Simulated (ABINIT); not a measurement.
A run of ABINIT 10.8.3 (patched build) is set up as follows.

run.abi

```
# Pseudopotentials
pp_dirpath "./"
pseudos "Ta.GGA_PBE-JTH.xml, Se.GGA_PBE-JTH.xml"

# Structure
acell 3*1.0
rprim
     6.6326508515     0.0000000000     0.0000000000
    -3.3163254259     5.7440441319     0.0000000000
     0.0000000000     0.0000000000    12.4714343589
ntypat 2
znucl 73 34
natom 3
typat 1 2 2
xred
     0.0000000000     0.0000000000     0.0000000000
     0.3333333333     0.6666666667     0.2466072700
     0.6666666667     0.3333333333     0.7533927300
chkprim 0
chksymtnons 0
tolsym 1.0e-6

# Plane-wave basis
ecut 517.016339 eV
pawecutdg 38.0
pawxcdev 0
pawovlp -1

# k points
kptopt 1
ngkpt 9 9 4
nshiftk 1
shiftk 0.0 0.0 0.0

# Exchange and correlation
ixc -116133

# Bands and occupations
nband 17
occopt 3
tsmear 0.00183747

# SCF cycle
nstep 100
tolvrs 1.0e-9

# Output
iomode 3
prtwf 0
prtden 0
prteig 0
prtebands 0
enunit 1

# Relaxation
ionmov 2
ntime 60
tolmxf 0.0002
optcell 2
dilatmx 1.08
ecutsm 0.5
```

Potentials or basis: JTH PAW PBE v2.0.

Launch:

```sh
$ abinit run.abi > log 2>&1
```

(1) Predict the band gap on the k mesh.

(2) What does it give for the relaxed cell?

Results:

(1) none (metal or under the smearing width).

(2) a = 3.424 Å, b = 3.424 Å, c = 6.304 Å, α = 90.00°, β = 90.00°, γ = 120.00°.

Cost: the PBEsol cell relaxation behind this (3 atoms in its input) took 21 min of wall time on one thread of AMD EPYC 7R43 (Zen 3). The host was shared with other jobs, which can slow a run.
